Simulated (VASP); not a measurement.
SiO2, 9 atoms in the cell. It takes space group R32 (No. 155, trigonal). The conventional cell has a = 7.951 Å, b = 7.951 Å, c = 7.850 Å, α = 90.00°, β = 90.00°, γ = 120.00°. Around Si (site symmetry 2) lie 4 O at 1.61 to 1.62 Å. O (site symmetry 2) is surrounded by 2 Si at 1.61 Å. Around O (site symmetry 2) lie 2 Si at 1.62 Å. The cell comes from a database or a generator and needn't be the stable form of this composition.

* Program: VASP 6.6.1
* Task: relaxation of cell and atoms
* Functional: r2SCAN
* Potentials or basis: VASP PAW PBE potentials, release 64 (Si, O)
* Cutoff: 600 eV
* k mesh: 4 × 4 × 4
* Occupations: gaussian, width 0.02 eV
* Spin: no spin polarisation
* Ladder: gaps
* Further INCAR settings: ALGO = Normal; EDIFF = 1e-06; IBRION = 2; EDIFFG = -0.01; NSW = 40; ISIF = 3

Potentials or basis: VASP PAW PBE potentials, release 64 (Si, O).

Run with:

```bash
$ cat potpaw_PBE.64/Si/POTCAR potpaw_PBE.64/O/POTCAR > POTCAR
$ mpirun -np 4 vasp_std > vasp.out
```

Hardware: 4 MPI ranks on Intel(R) Xeon(R) Platinum 8259CL CPU @ 2.50GHz (Skylake/Cascade Lake) (shared host).

Q: How long does it take, and how much memory?

A: Run time: 3.8 min on 4 MPI ranks on Intel(R) Xeon(R) Platinum 8259CL CPU @ 2.50GHz (Skylake/Cascade Lake) (shared host), peak memory 0.3 GiB a rank. Counts: scf iterations 47, k points 13, ion steps 4.
